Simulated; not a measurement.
# ScBi: a relaxation

Aim: a sound relaxation of ScBi. The structure is shown as the input types it.

Program: an electronic-structure code. Level of theory: DFT, PBEsol, PAW with the program's default frozen-core files, scalar-relativistic; relaxation of cell and atoms. These are calculated values, not measurements.

1 further run of the same task is left out (set aside as unsound or not needed).

## 1. The system as given

The structure is cubic, space group Fm-3m (No. 225). Conventional cell: a = 6.024 Å, b = 6.024 Å, c = 6.024 Å, α = 90.00°, β = 90.00°, γ = 90.00°. Sc (site symmetry m-3m) has 6 Bi at 3.01 Å as nearest neighbours. Bi (site symmetry m-3m) has 6 Sc at 3.01 Å as nearest neighbours.

Coordinates:

```cif
data_structure
_symmetry_space_group_name_H-M 'P 1'
_symmetry_Int_Tables_number 1
_cell_length_a 4.2597
_cell_length_b 4.2597
_cell_length_c 4.2597
_cell_angle_alpha 60.000
_cell_angle_beta 60.000
_cell_angle_gamma 60.000
_cell_volume 54.66
loop_
_atom_site_label
_atom_site_type_symbol
_atom_site_fract_x
_atom_site_fract_y
_atom_site_fract_z
_atom_site_occupancy
Sc1 Sc 0.50000 0.50000 0.50000 1
Bi1 Bi 0.00000 0.00000 0.00000 1
```

## 2. Input and run

input.yaml reads:

```yaml
crystal:
  lattice:
    - [0.0, 3.0120973178, 3.0120973178]
    - [3.0120973178, 0.0, 3.0120973178]
    - [3.0120973178, 3.0120973178, 0.0]
  atoms:
    - { symbol: Sc, position: [0.5, 0.5, 0.5] }
    - { symbol: Bi, position: [0.0, 0.0, 0.0] }
kpoints:
  mp_grid: { grid: [14, 14, 14] }
scf:
  occupations: { method: fermi_dirac, width: 0.1 }
  convergence: { dr2_threshold: 1.0e-20 }
  max_iter: 80
hamiltonian:
  xc: pbesol
  pseudopotentials: { kind: paw }
relax:
  f_tol: 0.002
  max_steps: 80
  cell: {}
output:
  forces: true
  stress: true
```

Started as:

```sh
dft run input.yaml --threads 1 --pin off --max-ram 2560MiB --backend cpu --events-out ev --progress --plain --runs-dir out
```

What happens when this is run?

The run converged and reported no error. Convergence says nothing about whether the input makes sense.

Look at the input: scf.convergence.dr2_threshold is 1.0e-20. The risk: threshold needlessly tight. Once met, so tight a threshold does no harm; it costs cycles.

The test: delete scf.convergence.dr2_threshold (the default then holds).

Timing: of two timed runs behind this (inputs of 2 atoms), the shorter took 21 s of wall time and the longer 33 s, on one thread of Arm Neoverse V1. For example: PBEsol relaxation, 21 s. The hosts were shared, and the program was a development build.
